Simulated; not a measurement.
## SnH8N2Cl6, one structure, two calculations

Cell: a Materials Project structure (computed, not necessarily an observed phase).

Space group Fm-3m (No. 225); a = 10.1368 Å.

```csv
site,Wyckoff,site symmetry,x,y,z
Sn,4a,m-3m,0.0000,0.0000,0.0000
H,32f,.3m,0.6917,0.6917,0.8083
N,8c,-43m,0.7500,0.7500,0.7500
Cl,24e,4m.m,0.5000,0.5000,0.7593
```

One atom of each set is listed; the run and its k-mesh use a cell of 17 atoms with edges of 7.17, 7.17, 7.17 Å.

First run. All values are calculated (DFT, PBE, plane waves and PAW, scalar-relativistic, 420 eV cutoff, Γ-centred 5×5×5 k-points, Fermi–Dirac smearing 0.02 eV), not measured.

```csv
site,V_zz (10²¹ V/m²),η
H,3.24,0.00
Cl,16.12,0.00
```

Second run. The same atoms and settings, except that the functional is r2SCAN and the cutoff is 500 eV.

(1) Given the first result, estimate the second.

## Answers

(1) 

```tsv
site	V_zz	η	change of V_zz
H	3.17	0.00	-0.07
Cl	15.62	0.00	-0.50
```

The largest change of V_zz is on Cl, from 16.12 to 15.62. In per cent, |V_zz| changes by -2 on H, -3 on Cl (all sites that start above 0.5). Sites without a gradient aren't listed.

Without spin–orbit coupling (the program notes it for Sn) the gradients can shift by some per cent, and by up to a factor of two, as the program warns. The lattice is static: at room temperature ammonium may turn and average the couplings of its hydrogen.
For the first run: The largest force is 0.3 eV/Å, so the atoms aren't at the calculated equilibrium and relaxing them would move these values.

Timing: of two timed runs behind this (inputs of 17 atoms), the shorter took 16 s of wall time and the longer 36 s, on one thread of Arm Neoverse V1. Launch command: `dft run input.yaml --threads 1 --pin off --max-ram 2560MiB --backend cpu --events-out ev --progress --plain --runs-dir out`. The hosts were shared with other jobs. The program was a development build.
